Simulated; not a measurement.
Here is a calculation.

File input.yaml:

```yaml
crystal:
  lattice:
    - [0.0, 2.790765, 2.790765]
    - [2.790765, 0.0, 2.790765]
    - [2.790765, 2.790765, 0.0]
  atoms:
    - { symbol: Hg, position: [0.0, 0.0, 0.0] }
    - { symbol: S, position: [0.5, 0.5, 0.5] }
kpoints:
  mp_grid: { grid: [8, 8, 8] }
scf:
  occupations: { method: gaussian, width: 0.017 }
hamiltonian:
  xc: pbe
  pseudopotentials: { kind: all_electron, lapw: { basis_error: 0.001 } }
output:
  forces: true
  stress: true
  eigenvalues: true
```

Potentials or basis: all-electron LAPW, scalar-relativistic.

Launch:

```console
$ dft run input.yaml --threads 1 --pin off --max-ram 3072MiB --backend cpu --events-out ev --progress --plain --runs-dir out
```

Estimate the pressure.

-0.7 GPa.

Estimate the band gap on the k mesh.

none (metal or under the smearing width).

Spin-orbit coupling is left out, which matters for the levels of Hg.

Cost: the PBE single point behind this (2 atoms in its input) took 5.5 s of wall time on one thread of Arm Neoverse V2, with a peak memory of 0.29 GiB. The host was shared, so the time is rough. The program was a development build.
